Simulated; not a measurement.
# YP: how the settings move a single-point run

Question: which choices in the input matter for YP?

Method: reference: DFT, PBE, plane waves, PAW.

7 further runs of the same task are left out: 1 for a known fault of the program, 6 that didn't finish.

## Step 1: The starting structure

Symmetry: Fm-3m, No. 225, cubic system. The conventional cell has a = 5.684 Å, b = 5.684 Å, c = 5.684 Å, α = 90.00°, β = 90.00°, γ = 90.00°. Y (site symmetry m-3m) has 6 P at 2.84 Å as nearest neighbours. P (site symmetry m-3m) is surrounded by 6 Y at 2.84 Å.

Coordinates:

```
CELL_PARAMETERS angstrom
0.00000 2.84200 2.84200
2.84200 0.00000 2.84200
2.84200 2.84200 0.00000
ATOMIC_POSITIONS crystal
Y 0.50000 0.50000 0.50000
P 0.00000 0.00000 0.00000
```

## Step 2: The reference run

input.yaml reads:

```yaml
crystal:
  lattice:
    - [0.0, 2.841996159, 2.841996159]
    - [2.841996159, 0.0, 2.841996159]
    - [2.841996159, 2.841996159, 0.0]
  atoms:
    - { symbol: "Y", position: [0.5, 0.5, 0.5] }
    - { symbol: P, position: [0.0, 0.0, 0.0] }
kpoints:
  mp_grid: { grid: [6, 6, 6] }
hamiltonian:
  xc: pbe
scf:
  occupations: { method: fermi_dirac, width: 0.02 }
  n_extra_bands: 4
output:
  forces: true
  stress: true
  eigenvalues: true
```

The run is started by

```sh
$ dft run input.yaml --threads 4 --pin off --max-ram 3686MiB --backend cpu --events-out ev --progress --plain --runs-dir out
```

What it wrote (excerpt; [...] marks lines left out):

```text
Warning: RAYON_NUM_THREADS=4 ignored (pool sized by the plan → 4); use --threads N
scf.n_extra_bands = 4 over 8 filled bands (N_el = 16.0): the run solves 12 bands
[...]
Pseudopotentials: kind: paw
Pseudopotential: Y, paw, valence charge 11, recommended cutoff 420 eV (normal), Y.paw
Pseudopotential: P, paw, valence charge 5, recommended cutoff 420 eV (normal), P.paw
Functional definition: PBE
[...]
Crystal: 2 atoms, lattice volume = 45.909 Å³
Basis set: ecut = 420 eV, 893 PW (Γ), exchange–correlation on 54×54×54 points (8 copies of the dense FFT grid, shifted against one another)
Bands: 12, of which v1, the nominal top of the filled ones, is band 8 counted from 1 (7 counted from 0)
Symmetry: 48 space group operations
Space group: Fm-3m (ITA 225), of the structure as read, at distance tolerance 3.6e-5 Å
k-points: 16 of 216
[...]
SCF iter   1: F=—  HF=-4607.681898 eV  |F-HF|=—  |Δ(HF+E_count)|=         —  Δρ=7.91e-4  dr2=4.00e-4  ethr=1.77e-3  ⟨swp⟩=6.6  Hψ=1200  notcnv=0
[...]
SCF iter   6: F=-4607.680894 eV  HF=-4607.680894 eV  |F-HF|=9.59e-10  |Δ(HF+E_count)|=   9.43e-9  Δρ=3.22e-6  dr2=4.23e-9  ethr=1.01e-10  ⟨swp⟩=3.6  Hψ=889  notcnv=0
[...]
SCF converged after 6 iterations
Free energy (F): -4607.680894 eV
[...]
E sigma→0 (E₀):  -4607.680884 eV
Entropy (-TS):   -0.000021 eV (-0.010 meV/atom)
Fermi energy:    9.149563 eV
[...]
--- Forces (eV/Å), atoms counted from 1 ---
  atom   1  Y      0.00000000    -0.00000000     0.00000000
  atom   2  P     -0.00000000     0.00000000    -0.00000000
[...]
--- Stress (GPa, compression-positive) ---
       -0.485385       0.000000      -0.000000
       -0.000000      -0.485385       0.000000
       -0.000000      -0.000000      -0.485385
  P = ⅓ Tr σ = -0.4854 GPa (-4.854 kbar)
--- Band table (eV; the first three rows and the last of 16) ---
  k-point 0: bands = ["-32.7707", "-12.6976", "-12.6976", "-12.6976", "-0.9977", "9.7214", "9.7214", "9.7214", "10.8456", "10.8456", "10.8456", "11.5410"]
[...]
```

Wall time 1 s (4 threads of an x86-64 CPU, shared host); peak memory 0.32 GiB.

## Step 3: Changing settings: occupations.method methfessel_paxton, occupations.width 0.05

Changes to input.yaml since step 2:

```diff
@@ -13,3 +13,3 @@
 scf:
-  occupations: { method: fermi_dirac, width: 0.02 }
+  occupations: { method: methfessel_paxton, width: 0.05 }
   n_extra_bands: 4
```

The run is started by

```sh
$ dft run input.yaml --threads 4 --pin off --max-ram 3686MiB --backend cpu --events-out ev --progress --plain --runs-dir out
```

What it wrote (excerpt; [...] marks lines left out):

```text
Warning: RAYON_NUM_THREADS=4 ignored (pool sized by the plan → 4); use --threads N
scf.n_extra_bands = 4 over 8 filled bands (N_el = 16.0): the run solves 12 bands
[...]
[... 4 set-up lines as earlier in the session ...]
[...]
Crystal: 2 atoms, lattice volume = 45.909 Å³
Basis set: ecut = 420 eV, 893 PW (Γ), exchange–correlation on 54×54×54 points (8 copies of the dense FFT grid, shifted against one another)
Bands: 12, of which v1, the nominal top of the filled ones, is band 8 counted from 1 (7 counted from 0)
[... 2 set-up lines as earlier in the session ...]
k-points: 16 of 216
[...]
Free energy (F): -4607.680891 eV
[...]
E sigma→0 (E₀):  -4607.680893 eV
Entropy (-TS):   0.000005 eV (0.003 meV/atom)
Fermi energy:    9.145869 eV
Step filling:    the computed levels leave a gap of 0.2848 eV = 5.7 smearing widths at the electron count; against every level under it full and every level over it empty, smearing changes F+E_penalty+E_count by +2.97e-4 meV and its σ→0 estimate by -9.65e-4 meV
[...]
--- Forces (eV/Å), atoms counted from 1 ---
  atom   1  Y      0.00000000    -0.00000000     0.00000000
  atom   2  P     -0.00000000     0.00000000    -0.00000000
[...]
--- Stress (GPa, compression-positive) ---
       -0.484706       0.000000      -0.000000
        0.000000      -0.484706       0.000000
       -0.000000       0.000000      -0.484706
  P = ⅓ Tr σ = -0.4847 GPa (-4.847 kbar)
--- Band table (eV; the first three rows and the last of 16) ---
  k-point 0: bands = ["-32.7708", "-12.6977", "-12.6977", "-12.6977", "-0.9977", "9.7214", "9.7214", "9.7214", "10.8455", "10.8455", "10.8455", "11.5410"]
[...]
```

Wall time 0.97 s (4 threads of an x86-64 CPU, shared host); peak memory 0.33 GiB.

Changing the smearing hardly moves the energy: 0.0 meV/atom. Cost: 5 SCF cycles against 6.

## Step 4: Changed: mixing.ndim 1

Changes to input.yaml since step 2:

```diff
@@ -15,2 +15,4 @@
   n_extra_bands: 4
+  mixing: { ndim: 1 }
+  max_iter: 86
 output:
```

The run is started by

```sh
$ dft run input.yaml --threads 4 --pin off --max-ram 3686MiB --backend cpu --events-out ev --progress --plain --runs-dir out
```

What it wrote (excerpt; [...] marks lines left out):

```text
Warning: RAYON_NUM_THREADS=4 ignored (pool sized by the plan → 4); use --threads N
scf.n_extra_bands = 4 over 8 filled bands (N_el = 16.0): the run solves 12 bands
[...]
[... 4 set-up lines as earlier in the session ...]
[...]
Crystal: 2 atoms, lattice volume = 45.909 Å³
Basis set: ecut = 420 eV, 893 PW (Γ), exchange–correlation on 54×54×54 points (8 copies of the dense FFT grid, shifted against one another)
Bands: 12, of which v1, the nominal top of the filled ones, is band 8 counted from 1 (7 counted from 0)
[... 2 set-up lines as earlier in the session ...]
k-points: 16 of 216
[...]
SCF iter   1: F=—  HF=-4607.681898 eV  |F-HF|=—  |Δ(HF+E_count)|=         —  Δρ=7.91e-4  dr2=4.00e-4  ethr=1.77e-3  ⟨swp⟩=6.6  Hψ=1200  notcnv=0
[...]
SCF iter  12: F=-4607.680894 eV  HF=-4607.680894 eV  |F-HF|=3.10e-9  |Δ(HF+E_count)|=   4.36e-9  Δρ=2.82e-6  dr2=3.55e-9  ethr=4.87e-11  ⟨swp⟩=2.9  Hψ=716  notcnv=0
[...]
SCF converged after 12 iterations
Free energy (F): -4607.680894 eV
[...]
E sigma→0 (E₀):  -4607.680884 eV
Entropy (-TS):   -0.000021 eV (-0.010 meV/atom)
Fermi energy:    9.149557 eV
[...]
--- Forces (eV/Å), atoms counted from 1 ---
  atom   1  Y      0.00000000    -0.00000000     0.00000000
  atom   2  P     -0.00000000     0.00000000    -0.00000000
[...]
--- Stress (GPa, compression-positive) ---
       -0.485463      -0.000000       0.000000
        0.000000      -0.485463      -0.000000
       -0.000000       0.000000      -0.485463
  P = ⅓ Tr σ = -0.4855 GPa (-4.855 kbar)
--- Band table (eV; the first three rows and the last of 16) ---
  k-point 0: bands = ["-32.7708", "-12.6977", "-12.6977", "-12.6977", "-0.9977", "9.7214", "9.7214", "9.7214", "10.8455", "10.8455", "10.8455", "11.5410"]
[...]
```

Run time: 1.2 s. Hardware: 4 threads of an x86-64 CPU, shared host; peak memory 0.32 GiB.

Same state: the changed mixing leaves the energy within 0.5 meV/atom. Cost: 12 SCF cycles against 6.

## Step 5: Changed: ecutrho_ratio 12

Changes to input.yaml since step 2:

```diff
@@ -15,2 +15,3 @@
   n_extra_bands: 4
+  max_iter: 50
 output:
@@ -19 +20,3 @@
   eigenvalues: true
+basis:
+  ecutrho_ratio: 12
```

The run is started by

```sh
$ dft run input.yaml --threads 4 --pin off --max-ram 3686MiB --backend cpu --events-out ev --progress --plain --runs-dir out
```

What it wrote (excerpt; [...] marks lines left out):

```text
Warning: RAYON_NUM_THREADS=4 ignored (pool sized by the plan → 4); use --threads N
scf.n_extra_bands = 4 over 8 filled bands (N_el = 16.0): the run solves 12 bands
[...]
[... 4 set-up lines as earlier in the session ...]
[...]
Crystal: 2 atoms, lattice volume = 45.909 Å³
Basis set: ecut = 420 eV, 893 PW (Γ), exchange–correlation on 96×96×96 points (8 copies of the dense FFT grid, shifted against one another)
Bands: 12, of which v1, the nominal top of the filled ones, is band 8 counted from 1 (7 counted from 0)
[... 2 set-up lines as earlier in the session ...]
k-points: 16 of 216
[...]
SCF iter   1: F=—  HF=-4607.681863 eV  |F-HF|=—  |Δ(HF+E_count)|=         —  Δρ=8.02e-4  dr2=4.03e-4  ethr=1.77e-3  ⟨swp⟩=6.8  Hψ=1202  notcnv=0
[...]
SCF iter   6: F=-4607.680894 eV  HF=-4607.680894 eV  |F-HF|=8.55e-10  |Δ(HF+E_count)|=   9.57e-9  Δρ=3.26e-6  dr2=4.28e-9  ethr=1.07e-10  ⟨swp⟩=3.4  Hψ=888  notcnv=0
[...]
SCF converged after 6 iterations
Free energy (F): -4607.680894 eV
[...]
E sigma→0 (E₀):  -4607.680884 eV
Entropy (-TS):   -0.000021 eV (-0.010 meV/atom)
Fermi energy:    9.149562 eV
[...]
--- Forces (eV/Å), atoms counted from 1 ---
  atom   1  Y      0.00000000     0.00000000     0.00000000
  atom   2  P     -0.00000000     0.00000000    -0.00000000
[...]
--- Stress (GPa, compression-positive) ---
       -0.485390       0.000000       0.000000
       -0.000000      -0.485390      -0.000000
       -0.000000       0.000000      -0.485390
  P = ⅓ Tr σ = -0.4854 GPa (-4.854 kbar)
--- Band table (eV; the first three rows and the last of 16) ---
  k-point 0: bands = ["-32.7707", "-12.6976", "-12.6976", "-12.6976", "-0.9977", "9.7214", "9.7214", "9.7214", "10.8455", "10.8456", "10.8456", "11.5410"]
[...]
```

Run time: 1.4 s. Hardware: 4 threads of an x86-64 CPU, shared host; peak memory 0.41 GiB.

Changing the numerical grids leaves the energy as it was (0.0 meV/atom).

## Step 6: Variant: n_extra_bands 24

Changes to input.yaml since step 2:

```diff
@@ -14,3 +14,3 @@
   occupations: { method: fermi_dirac, width: 0.02 }
-  n_extra_bands: 4
+  n_extra_bands: 24
 output:
```

The run is started by

```sh
$ dft run input.yaml --threads 4 --pin off --max-ram 3686MiB --backend cpu --events-out ev --progress --plain --runs-dir out
```

What it wrote (excerpt; [...] marks lines left out):

```text
Warning: RAYON_NUM_THREADS=4 ignored (pool sized by the plan → 4); use --threads N
scf.n_extra_bands = 24 over 8 filled bands (N_el = 16.0): the run solves 32 bands
[...]
[... 4 set-up lines as earlier in the session ...]
[...]
Crystal: 2 atoms, lattice volume = 45.909 Å³
Basis set: ecut = 420 eV, 893 PW (Γ), exchange–correlation on 54×54×54 points (8 copies of the dense FFT grid, shifted against one another)
Bands: 32, of which v1, the nominal top of the filled ones, is band 8 counted from 1 (7 counted from 0)
[... 2 set-up lines as earlier in the session ...]
k-points: 16 of 216
[...]
SCF iter   1: F=—  HF=-4607.680981 eV  |F-HF|=—  |Δ(HF+E_count)|=         —  Δρ=1.16e-3  dr2=1.17e-3  ethr=1.77e-3  ⟨swp⟩=6.8  Hψ=2830  notcnv=0  defer=23
[...]
SCF iter   6: F=-4607.680894 eV  HF=-4607.680894 eV  |F-HF|=7.23e-10  |Δ(HF+E_count)|=   1.14e-9  Δρ=1.09e-6  dr2=1.08e-9  ethr=3.91e-11  ⟨swp⟩=7.2  Hψ=2903  notcnv=0
[...]
SCF converged after 6 iterations
Free energy (F): -4607.680894 eV
[...]
E sigma→0 (E₀):  -4607.680884 eV
Entropy (-TS):   -0.000021 eV (-0.010 meV/atom)
Fermi energy:    9.149566 eV
[...]
--- Forces (eV/Å), atoms counted from 1 ---
  atom   1  Y      0.00000000    -0.00000000     0.00000000
  atom   2  P     -0.00000000     0.00000000     0.00000000
[...]
--- Stress (GPa, compression-positive) ---
       -0.485443      -0.000000       0.000000
        0.000000      -0.485443      -0.000000
       -0.000000      -0.000000      -0.485443
  P = ⅓ Tr σ = -0.4854 GPa (-4.854 kbar)
--- Band table (eV; the first three rows and the last of 16) ---
[...]
```

Wall time 1.1 s (4 threads of an x86-64 CPU, shared host); peak memory 0.33 GiB.

Energy and cycle count are those of the reference, so the change (band count) left the result and the number of cycles as they were.

## Step 7: Changing settings: eigensolver.kind dense

Changes to input.yaml since step 2:

```diff
@@ -15,2 +15,3 @@
   n_extra_bands: 4
+  eigensolver: { kind: dense }
 output:
```

The run is started by

```sh
$ dft run input.yaml --threads 4 --pin off --max-ram 3686MiB --backend cpu --events-out ev --progress --plain --runs-dir out
```

What it wrote (excerpt; [...] marks lines left out):

```text
Warning: RAYON_NUM_THREADS=4 ignored (pool sized by the plan → 4); use --threads N
scf.n_extra_bands = 4 over 8 filled bands (N_el = 16.0): the run solves 12 bands
[...]
[... 4 set-up lines as earlier in the session ...]
[...]
Crystal: 2 atoms, lattice volume = 45.909 Å³
Basis set: ecut = 420 eV, 893 PW (Γ), exchange–correlation on 54×54×54 points (8 copies of the dense FFT grid, shifted against one another)
Bands: 12, of which v1, the nominal top of the filled ones, is band 8 counted from 1 (7 counted from 0)
[... 2 set-up lines as earlier in the session ...]
k-points: 16 of 216
[...]
Eigensolver: Dense (16 Hₖ)
[...]
SCF iter   1: F=—  HF=-4607.680885 eV  |F-HF|=—  |Δ(HF+E_count)|=         —  Δρ=7.22e-4  dr2=3.06e-4  ethr=1.00e-1
[...]
SCF iter   6: F=-4607.680894 eV  HF=-4607.680894 eV  |F-HF|=5.46e-12  |Δ(HF+E_count)|=   4.13e-9  Δρ=1.15e-7  dr2=4.00e-12  ethr=1.13e-11
[...]
SCF converged after 6 iterations
Free energy (F): -4607.680894 eV
[...]
E sigma→0 (E₀):  -4607.680884 eV
Entropy (-TS):   -0.000021 eV (-0.010 meV/atom)
Fermi energy:    9.149576 eV
[...]
--- Forces (eV/Å), atoms counted from 1 ---
  atom   1  Y      0.00000000    -0.00000000     0.00000000
  atom   2  P     -0.00000000    -0.00000000     0.00000000
[...]
--- Stress (GPa, compression-positive) ---
       -0.485469       0.000000      -0.000000
       -0.000000      -0.485469       0.000000
       -0.000000       0.000000      -0.485469
  P = ⅓ Tr σ = -0.4855 GPa (-4.855 kbar)
--- Band table (eV; the first three rows and the last of 16) ---
  k-point 0: bands = ["-32.7708", "-12.6977", "-12.6977", "-12.6977", "-0.9977", "9.7214", "9.7214", "9.7214", "10.8455", "10.8455", "10.8455", "11.5410"]
[...]
```

Wall time 30 s (4 threads of an x86-64 CPU, shared host); peak memory 0.73 GiB.

Energy and cycle count are those of the reference, so the change (solver) left the result and the number of cycles as they were.

## Step 8: Changing settings: mixing.beta 0.05

Changes to input.yaml since step 2:

```diff
@@ -15,2 +15,4 @@
   n_extra_bands: 4
+  mixing: { beta: 0.05 }
+  max_iter: 82
 output:
```

The run is started by

```sh
$ dft run input.yaml --threads 4 --pin off --max-ram 3686MiB --backend cpu --events-out ev --progress --plain --runs-dir out
```

What it wrote (excerpt; [...] marks lines left out):

```text
Warning: RAYON_NUM_THREADS=4 ignored (pool sized by the plan → 4); use --threads N
scf.n_extra_bands = 4 over 8 filled bands (N_el = 16.0): the run solves 12 bands
[...]
[... 4 set-up lines as earlier in the session ...]
[...]
Crystal: 2 atoms, lattice volume = 45.909 Å³
Basis set: ecut = 420 eV, 893 PW (Γ), exchange–correlation on 54×54×54 points (8 copies of the dense FFT grid, shifted against one another)
Bands: 12, of which v1, the nominal top of the filled ones, is band 8 counted from 1 (7 counted from 0)
[... 2 set-up lines as earlier in the session ...]
k-points: 16 of 216
[...]
SCF iter   1: F=—  HF=-4607.681898 eV  |F-HF|=—  |Δ(HF+E_count)|=         —  Δρ=7.91e-4  dr2=4.00e-4  ethr=1.77e-3  ⟨swp⟩=6.6  Hψ=1200  notcnv=0
[...]
SCF iter   6: F=-4607.680894 eV  HF=-4607.680894 eV  |F-HF|=1.21e-9  |Δ(HF+E_count)|=   2.48e-8  Δρ=6.93e-6  dr2=1.29e-8  ethr=6.25e-10  ⟨swp⟩=6.0  Hψ=869  notcnv=0
[...]
SCF converged after 6 iterations
Free energy (F): -4607.680894 eV
[...]
E sigma→0 (E₀):  -4607.680884 eV
Entropy (-TS):   -0.000021 eV (-0.010 meV/atom)
Fermi energy:    9.149592 eV
[...]
--- Forces (eV/Å), atoms counted from 1 ---
  atom   1  Y      0.00000000    -0.00000000    -0.00000000
  atom   2  P     -0.00000000     0.00000000     0.00000000
[...]
--- Stress (GPa, compression-positive) ---
       -0.485602       0.000000       0.000000
        0.000000      -0.485602       0.000000
       -0.000000       0.000000      -0.485602
  P = ⅓ Tr σ = -0.4856 GPa (-4.856 kbar)
--- Band table (eV; the first three rows and the last of 16) ---
  k-point 0: bands = ["-32.7709", "-12.6978", "-12.6978", "-12.6978", "-0.9977", "9.7215", "9.7215", "9.7215", "10.8455", "10.8455", "10.8455", "11.5410"]
[...]
```

It took 0.83 s on 4 threads of an x86-64 CPU, shared host; peak memory 0.32 GiB.

Energy and cycle count are those of the reference, so the change (mixing) left the result and the number of cycles as they were.

## Step 9: All runs together

| run | ending | energy change | pressure (GPa) | gap (eV) | force (eV/Å) | cycles | time |
| --- | --- | --- | --- | --- | --- | --- | --- |
| reference | converged | 0 | -0.5 | 0.00 | 0.00 | 6 | 1 s |
| 1: occupations.method methfessel_paxton, occupations.width 0.05 | converged | 0.0 meV/atom (σ→0) | -0.5 | 0.00 | 0.00 | 5 | 0.97 s |
| 2: mixing.ndim 1 | converged | 0.0 meV/atom | -0.5 | 0.00 | 0.00 | 12 | 1.2 s |
| 3: ecutrho_ratio 12 | converged | 0.0 meV/atom | -0.5 | 0.00 | 0.00 | 6 | 1.4 s |
| 4: n_extra_bands 24 | converged | 0.0 meV/atom | -0.5 | 0.00 | 0.00 | 6 | 1.1 s |
| 5: eigensolver.kind dense | converged | 0.0 meV/atom | -0.5 | 0.00 | 0.00 | 6 | 30 s |
| 6: mixing.beta 0.05 | converged | 0.0 meV/atom | -0.5 | 0.00 | 0.00 | 6 | 0.83 s |

Residual by cycle in the longest SCF loop of each run; runs are numbered as in the table. The quantity is the density residual dr2, in eV.

| cycle | reference | run 1 | run 2 | run 3 | run 4 | run 5 | run 6 |
| --- | --- | --- | --- | --- | --- | --- | --- |
| 1 | 4.0e-4 | 4.1e-4 | 4.0e-4 | 4.0e-4 | 0.00117 | 3.1e-4 | 4.0e-4 |
| 2 | 8.5e-5 | 9.2e-5 | 3.1e-5 | 8.6e-5 | 3.3e-5 | 4.2e-5 | 2.3e-4 |
| 3 | 6.2e-6 | 6.5e-6 | 9.2e-6 | 6.2e-6 | 7.4e-6 | 6.0e-6 | 7.6e-5 |
| 4 | 5.1e-7 | 6.2e-7 | 3.3e-6 | 5.0e-7 | 5.5e-8 | 2.1e-7 | 1.1e-5 |
| 5 | 1.6e-8 | 2.2e-8 | 1.2e-6 | 1.7e-8 | 6.2e-9 | 1.8e-9 | 2.0e-7 |
| 6 | 4.2e-9 | - | 5.0e-7 | 4.3e-9 | 1.1e-9 | 4.0e-12 | 1.3e-8 |
| 7 | - | - | 2.1e-7 | - | - | - | - |
| 8 | - | - | 8.8e-8 | - | - | - | - |
| 9 | - | - | 3.9e-8 | - | - | - | - |
| 10 | - | - | 1.7e-8 | - | - | - | - |
| 11 | - | - | 7.8e-9 | - | - | - | - |
| 12 | - | - | 3.5e-9 | - | - | - | - |

Of the converged runs whose energies compare with the reference's, none moves it noticeably. Of the variants the dearest is «eigensolver.kind dense» (30 s), the cheapest «mixing.beta 0.05» (0.83 s), on a shared host.
